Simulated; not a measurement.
Which form of Zn₃P₂ under pressure?

Theory: DFT PBE, scalar-relativistic, plane waves, PAW. Settings: cutoff 420 eV, Γ-centred meshes spaced at most about 0.3 Å⁻¹, and about 0.25 Å⁻¹ or finer for metals (2π included), Gaussian smearing. No spin polarisation.

Temperature and zero-point effects are left out. All cells are relaxed at this level.

```
form         space group          conventional cell  V (Å³/atom)  E over A (meV/atom)
   A  P4_2/nmc (No. 137)  a = 8.112 Å, c = 11.446 Å        18.83                    0
   B     P-3m1 (No. 164)   a = 3.901 Å, c = 6.455 Å        17.02                  125
```

**Question.** Estimate the pressure at which B overtakes A in enthalpy, neglecting compression.

**Answer.** With H = E + PV and fixed volumes, the enthalpies cross at P = ΔE/(V_A − V) for a denser form of volume V). For B: 0.125 eV / 1.81 Å³ = 0.0691 eV/Å³ = 11 GPa. (1 eV/Å³ = 160.2 GPa.) The more open form is usually the softer one, so ΔV shrinks under load and the true crossing tends to lie higher; dense phases that weren't computed may step in before it.

Origin: A, reached from a Materials Project cell; B, invented.
